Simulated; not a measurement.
The system is Li3ClO.

```xyz
5
Lattice="3.9083 0.0000 0.0000 0.0000 3.9083 0.0000 0.0000 0.0000 3.9083" Properties=species:S:1:pos:R:3 pbc="T T T"
Cl    0.0000    0.0000    0.0000
O     1.9542    1.9542    1.9542
Li    1.9542    1.9542    0.0000
Li    1.9542    0.0000    1.9542
Li    0.0000    1.9542    1.9542
```

The cell comes from a database or a generator and needn't be the stable form of this composition.

Base run:

```yaml
Program: an electronic-structure code
Functional: PBEsol
Potentials_or_basis: all-electron LAPW, scalar-relativistic
Cutoff: 265 eV (chosen from the basis error)
Basis_error_allowed: 0.002 eV/atom
k_mesh: 7 × 7 × 7
Occupations: fermi-dirac, width 0.05 eV
Spin: no spin polarisation
```

Its results: band gap on the k mesh 4.63 eV, indirect (least direct gap 4.86 eV); pressure -2.7 GPa.

Q: After a change of settings the same cell gave: band gap on the k mesh 5.52 eV, indirect (least direct gap 5.71 eV); pressure -2.4 GPa. Which change was it?
A. functional from PBEsol to r2SCAN
B. basis error allowed from 0.002 eV/atom to 0.001 eV/atom
C. functional from PBEsol to LDA

A: A.

r2SCAN gives the wider gap, since meta-GGAs in the generalised Kohn-Sham scheme recover part of the derivative discontinuity.

Wall time of the runs with 5 atoms in the input: LDA band structure, 2.1 s; PBEsol single point, 2.1 s; PBEsol band structure, 2.2 s; r2SCAN band structure, 2.8 s. They ran on 4 threads of Intel Xeon 6975P-C (Granite Rapids) or Intel Xeon Platinum 8488C (Sapphire Rapids). This isn't a like-for-like benchmark. The hosts were shared, and the program was a development build.
